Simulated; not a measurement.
## VO₂: computed properties

Computed with DFT PBE+D3(BJ), scalar-relativistic, plane waves, PAW.

Plane waves to 420 eV, a k mesh through Γ of 18×18×10 on the computed 3-atom cell and Gaussian smearing (0.10 eV); collinear spin from starting moments 0.86 0 0 μB.

The structure is relaxed at this level of theory with its symmetry kept. This form isn't the usual stable structure of the compound.

```yaml
crystal:
  lattice:
    - [2.48596, -1.43564, -0.02697]
    - [2.48596, 1.43564, -0.02697]
    - [-1.58808, 0.00000, 4.55717]
  atoms:
    - { symbol: V, position: [0.00000, 0.00000, 0.00000] }
    - { symbol: O, position: [0.73896, 0.73896, 0.21937] }
    - { symbol: O, position: [0.26104, 0.26104, 0.78063] }
```

(1) Density of states at the Fermi level?

(2) Löwdin character within 0.5 eV of the Fermi level?

(3) Bader charges (e)?

(4) Total moment?

(5) Site moments (μB; atoms counted from 1 over the whole cell)?

The cell holds one magnetic atom, so it can only be ferromagnetic; an antiferromagnetic order may lie lower.

Only this magnetic start was tried.

## Answers

(1) 1.66 states/eV per cell.

(2) V 3d 82 %, O 2p 16 %.

(3) V (1 in the cell) 2.06, O (2 in the cell) -1.03.

(4) 1.00 μB per cell.

(5) V (atom 1) 0.78.

Time and hardware: a run of the calculation behind this (3 atoms in its input, 2 SCF iterations) took 7.3 min on one thread of Intel Xeon at 2.5 GHz (Skylake/Cascade Lake), with a peak memory of 1.7 GiB. Command: `dft run input.yaml --threads 1 --pin off --max-ram 2560MiB --backend cpu --events-out ev --progress --plain --runs-dir out`. The host was shared, and the program was a development build.
